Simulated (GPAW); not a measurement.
The system is Cr3As.

```
As Cr
1.0
     0.00000    2.88728    2.88728
     2.88728    0.00000    2.88728
     2.88728    2.88728    0.00000
As Cr
1 3
Direct
  0.00000 0.00000 0.00000
  0.50000 0.50000 0.50000
  0.75000 0.75000 0.75000
  0.25000 0.25000 0.25000
```

The cell comes from a database or a generator and needn't be the stable form of this composition.

Base run:

```yaml
Program: GPAW 26.7.0
Functional: PBEsol
Potentials_or_basis: PAW data sets generated in the run's folder for this functional
Cutoff: 600 eV
Basis: pw
k_mesh: 8 × 8 × 8
Occupations: fermi-dirac, width 0.05 eV
Spin: collinear spin, ferromagnetic start
Starting_moments: "[0.0, 3.0, 3.0, 3.0] μB"
```

Its results: pressure -7.6 GPa; net moment 0.78 μB per cell; site moments As -0.00; Cr -0.03, +0.37 μB.

**Question.** The run is repeated on the same cell with these changes: hubbard terms from none to Cr d U = 3 eV. What comes out?

**Answer.** Pressure 54.1 GPa; net moment 11.17 μB per cell; site moments As -0.10; Cr +3.54, +3.29 μB.

Caveats: the pressure on the cell as given is tens of GPa (some runs); only a ferromagnetic start was run, and an antiferromagnetic order may lie lower in energy (some runs); the U is typed as a test and isn't derived for this compound (some runs).

Wall-clock times with 4 atoms in the input: PBEsol+U band structure, 1.8 min; PBEsol band structure, 6.5 min. They ran on one thread of AMD EPYC 9R45 (Zen 5). The times give a sense of scale, and aren't a controlled comparison. The hosts were shared with other jobs, which can slow a run.
